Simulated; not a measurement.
Method: DFT PBE, scalar-relativistic, plane waves, PAW. Settings: cutoff 420 eV, Γ-centred meshes spaced at most about 0.3 Å⁻¹, and about 0.25 Å⁻¹ or finer for metals (2π included), Gaussian smearing. No spin polarisation in the final relaxations.

These are static total energies at zero pressure.

Two relaxed structures of TiGe2:

A.

```cif
data_structure
_symmetry_space_group_name_H-M 'P6/mmm'
_symmetry_Int_Tables_number 191
_cell_length_a 4.6541
_cell_length_b 4.6541
_cell_length_c 2.6799
_cell_angle_alpha 90.000
_cell_angle_beta 90.000
_cell_angle_gamma 120.000
_cell_volume 50.27
loop_
_atom_site_label
_atom_site_type_symbol
_atom_site_symmetry_multiplicity
_atom_site_Wyckoff_symbol
_atom_site_fract_x
_atom_site_fract_y
_atom_site_fract_z
_atom_site_occupancy
Ti1 Ti 1 a 0.00000 0.00000 0.00000 1
Ge1 Ge 2 d 0.33333 0.66667 0.50000 1
```

B.

```cif
data_structure
_symmetry_space_group_name_H-M 'Fddd:1'
_symmetry_Int_Tables_number 70
_cell_length_a 5.0705
_cell_length_b 8.6614
_cell_length_c 8.8277
_cell_angle_alpha 90.000
_cell_angle_beta 90.000
_cell_angle_gamma 90.000
_cell_volume 387.69
loop_
_atom_site_label
_atom_site_type_symbol
_atom_site_symmetry_multiplicity
_atom_site_Wyckoff_symbol
_atom_site_fract_x
_atom_site_fract_y
_atom_site_fract_z
_atom_site_occupancy
Ti1 Ti 8 b 0.75000 0.25000 0.25000 1
Ge1 Ge 16 f 0.75000 0.58121 0.25000 1
```

Problem. Which is lower in energy, and by how much?

Solution. B is lower, by 0.34 eV/atom. A has space group P6/mmm (No. 191), 16.8 Å³/atom and no gap on its mesh; B has space group Fddd (No. 70), 16.2 Å³/atom and no gap. Counting Ge atoms around Ti (those within 1.25 times the shortest such distance or 1.15 times the sum of covalent radii, 1.27 where that leaves under three), A has Ti 12 and B has Ti 10. The denser one is the lower, and pressure would at first widen the difference. In A, Ti has 2 Ti at 2.68 Å and 12 Ge at 3.00 Å; Ge is surrounded by 5 Ge at 2.68–2.69 Å and 6 Ti at 3.00 Å. In B, Ti has 4 Ge at 2.64 Å, 6 Ge at 2.87–2.93 Å and 4 Ti at 3.34 Å; Ge is surrounded by 2 Ti at 2.64 Å, 2 Ge at 2.66 Å, 3 Ti at 2.87–2.93 Å, 3 Ge at 2.90–2.92 Å and 4 Ge at 3.34 Å. Origin: A was invented; B is a cell as deposited in COD, relaxed.

Cells relaxed within their symmetry can be saddle points.

Time and hardware: of two of the runs behind this (PBE cell relaxation; inputs of 3 to 6 atoms), the shorter took 68 s of wall time and the longer 4.8 min, on one thread of Arm Neoverse V2. Launch command: `dft run input.yaml --threads 1 --pin off --max-ram 2560MiB --backend cpu --events-out ev --progress --plain --runs-dir out`. The hosts were shared, so the times are rough. The program was a development build.
